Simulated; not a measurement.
# TaCu$_{3}$Te$_{4}$: rigid cleavage

The calculation used DFT PBEsol, scalar-relativistic, plane waves, PAW. The runs took a 420 eV cutoff, a Γ-centred 5×5×3 mesh and Gaussian smearing (0.05 eV). Spin–orbit coupling is left out, which matters for the heavy elements here. No spin polarisation. Energies are free energies at this smearing, counted from the undisturbed cell; pressure is positive in compression.

Zero of the scan (relaxed at this level; it needn't be the usual structure):

```
Ta Cu Te
1.0
     0.00000   -5.85747    0.00000
     0.00000    0.00000   -5.85747
    11.71494    0.00000    0.00000
Ta Cu Te
2 6 8
Direct
  0.00000 0.00000 0.93475
  0.00000 0.00000 0.43475
  0.50000 0.00000 0.93475
  0.50000 0.00000 0.43475
  0.00000 0.00000 0.18475
  0.00000 0.00000 0.68475
  0.00000 0.50000 0.93475
  0.00000 0.50000 0.43475
  0.26098 0.26098 0.06524
  0.26098 0.26098 0.56524
  0.73902 0.73902 0.06524
  0.73902 0.73902 0.56524
  0.73902 0.26098 0.30426
  0.73902 0.26098 0.80426
  0.26098 0.73902 0.30426
  0.26098 0.73902 0.80426
```

The cut lies on the cell's a–b face, a (1 0 0) plane (indices in the standard cell, whose axes needn't be the Cartesian ones shown) of area 34.31 Å², between layers 1.53 Å apart. Vector c is lengthened by d along the normal with the atoms' Cartesian places fixed: one unrelaxed cut a cell.

```csv
d (Å),energy (J/m²),traction dE/dd (GPa),gap on the mesh (eV)
0.00,0.00,0.0,1.16
0.50,0.73,24.6,0.63
1.00,2.09,26.6,0.00
2.00,3.84,10.1,0.00
3.00,4.44,3.0,0.00
6.00,4.63,0.1,0.00
```

Where the gap reads zero the k-mesh, chosen for the insulator, is on the coarse side.

Cost: 6 runs of about 21 core-minutes in all, on Arm Neoverse V2 (shared hosts).